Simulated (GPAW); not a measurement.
Runs of GPAW 26.7.0 on InP. It takes space group F-43m (No. 216, cubic). The conventional cell has a = 5.861 Å, b = 5.861 Å, c = 5.861 Å, α = 90.00°, β = 90.00°, γ = 90.00°. In (site symmetry -43m) is surrounded by 4 P at 2.54 Å. P (site symmetry -43m) is surrounded by 4 In at 2.54 Å. 

```csv
task,level,potentials or basis,cell,optimizer,fmax,max steps,target pressure,convergence,gap on the mesh (eV),pressure (GPa)
relaxation of cell and atoms,LDA,"the program's PAW data sets (release 1.2.1) made for this functional, pw",relaxed to 5 GPa,BFGS,0.02 eV/Å,60,5 GPa,density=1e-05 forces=0.0001,(b),5.0
relaxation of cell and atoms,LDA,"the program's PAW data sets (release 1.2.1) made for this functional, pw",relaxed to 30 GPa,BFGS,0.02 eV/Å,60,30 GPa,density=1e-05 forces=0.0001,1.06,30.0
relaxation of cell and atoms,LDA,"the program's PAW data sets (release 1.2.1) made for this functional, pw",relaxed to 20 GPa,BFGS,0.02 eV/Å,60,20 GPa,density=1e-05 forces=0.0001,1.20,20.0
relaxation of cell and atoms,LDA,"the program's PAW data sets (release 1.2.1) made for this functional, pw",relaxed to 10 GPa,BFGS,0.02 eV/Å,60,10 GPa,density=1e-05 forces=0.0001,1.17,10.0
relaxation of cell and atoms,LDA,"the program's PAW data sets (release 1.2.1) made for this functional, pw",relaxed,BFGS,0.02 eV/Å,60,-,density=1e-05 forces=0.0001,0.60,0.0
relaxation of cell and atoms,LDA,"the program's PAW data sets (release 1.2.1) made for this functional, pw",relaxed to 2 GPa,BFGS,0.02 eV/Å,60,2 GPa,density=1e-05 forces=0.0001,(a),2.0
```

Alike in all rows: no spin polarisation; k mesh 8 × 8 × 8; cutoff (eV) 600; smearing fermi-dirac 0.05 eV.

Q: Estimate the missing entries.

A: (a) 0.74; (b) 0.92.

Caveats: the real-space grid changes only in steps as the cell moves; spin-orbit coupling is left out, which moves the levels of the heavy elements.

A k mesh can miss the band edges, and the runs leave out spin-orbit coupling on In.

Time and hardware: 6 timed runs behind this (LDA cell relaxation; inputs of 2 atoms) needed 34 to 60 s of wall time each (median 53 s), on one thread of Arm Neoverse V2. The hosts were shared, so the times are rough.
